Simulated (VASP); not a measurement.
## MgCd in VASP: convergence with ENCUT

Input of the first run (ENCUT 200 eV); the others differ in this setting and in those tied to it:

INCAR

```
PREC = Accurate
ENCUT = 200
EDIFF = 1E-6
ISMEAR = 1
SIGMA = 0.1
LREAL = F
LASPH = T
NELM = 80
ALGO = Normal
ISIF = 2
LWAVE = F
LCHARG = F
GGA = PE
NBANDS = 14
```

Contents of KPOINTS:

```
Automatic mesh
0
Gamma
  6 6 5
```

File POSCAR:

```
MgCd
1.0
    3.3142877600      0.0000000000      0.0000000000
    0.0000000000      3.3142877600      0.0000000000
    0.0000000000      0.0000000000      3.8355384500
Cd Mg
1 1
Direct
    0.0040130000     -0.0057250000      0.0040170000
    0.4988160000      0.5051480000      0.4978470000
```

Potentials or basis: VASP PAW PBE potentials, release 64 (Cd, Mg).

Command:

```bash
$ cat potpaw_PBE.64/Cd/POTCAR potpaw_PBE.64/Mg/POTCAR > POTCAR
$ mpirun -np 1 vasp_std > vasp.out
```

The cell isn't the ideal one: atoms moved at random, drawn with an rms of 0.02 Å.

The cell comes from a database or a generator and needn't be the stable form of this composition.

Hardware: 1 thread of Intel(R) Xeon(R) Platinum 8488C (Sapphire Rapids), with other jobs on the host.

Q: The values tried are 200 eV, 250 eV, 300 eV, 350 eV, 400 eV, 450 eV, 500 eV, 600 eV, 800 eV, loosest first. From which on does the energy stay within 1 meV/atom of the tightest run that finished?

A: From 350 eV on.

| ENCUT | energy less the tightest run, at zero smearing (meV/atom) | SCF cycles | CPU time (s) | peak memory (GiB) |
| --- | --- | --- | --- | --- |
| 200 eV | 337.55 | 11 | 7.5 | 0.11 |
| 250 eV | 8.72 | 10 | 9 | 0.13 |
| 300 eV | -1.29 | 10 | 15 | 0.14 |
| 350 eV | -0.14 | 11 | 19 | 0.15 |
| 400 eV | 0.39 | 11 | 19 | 0.17 |
| 450 eV | 0.06 | 11 | 20 | 0.17 |
| 500 eV | -0.15 | 11 | 28 | 0.18 |
| 600 eV | 0.00 | 11 | 37 | 0.21 |
| 800 eV | 0.00 | 11 | 73 | 0.26 |

The tightest run that finished is the yardstick and may itself not be fully converged.
